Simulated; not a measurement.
LDA, PBE, PBEsol and r²SCAN on CaTl

```
Ca Tl
1.0
     3.84700    0.00000    0.00000
     0.00000    3.84700    0.00000
     0.00000    0.00000    3.84700
Ca Tl
1 1
Direct
  0.00000 0.00000 0.00000
  0.50000 0.50000 0.50000
```

Atom numbers follow the list: Ca1, Tl2.

The cell is COD entry 9008809, as deposited and not checked against the literature; nothing was relaxed.

No spin–orbit coupling, which matters for the heavy atoms here.

One fixed cell is solved with several functionals by full-potential LAPW, scalar-relativistically. A positive pressure means that the functional wants a larger cell.

Sampling and basis: a Γ-centred 10×10×10 k mesh, Fermi–Dirac smearing of 0.03 eV, basis error target 1 meV/atom, no spin polarisation.

```tsv
setting	P (GPa)	lowest level at Γ above −25 eV, from the valence-band top or, without a gap, the Fermi level (eV)
PBE	1.47	?
LDA	-2.59	-22.28
PBEsol	-0.69	-22.32
r²SCAN	0.31	?
```

Problem. Give the missing entry: row "PBE", column "lowest level at Γ above −25 eV, from the valence-band top or, without a gap, the Fermi level (eV)".

Solution. -22.48.

Problem. Fill in "lowest level at Γ above −25 eV, from the valence-band top or, without a gap, the Fermi level (eV)" for the row "r²SCAN".

Solution. -23.46.

Time and hardware: 4 timed runs behind this (inputs of 2 atoms) took 14 to 20 s of wall time each, on one thread (processor not recorded). The program was a development build.
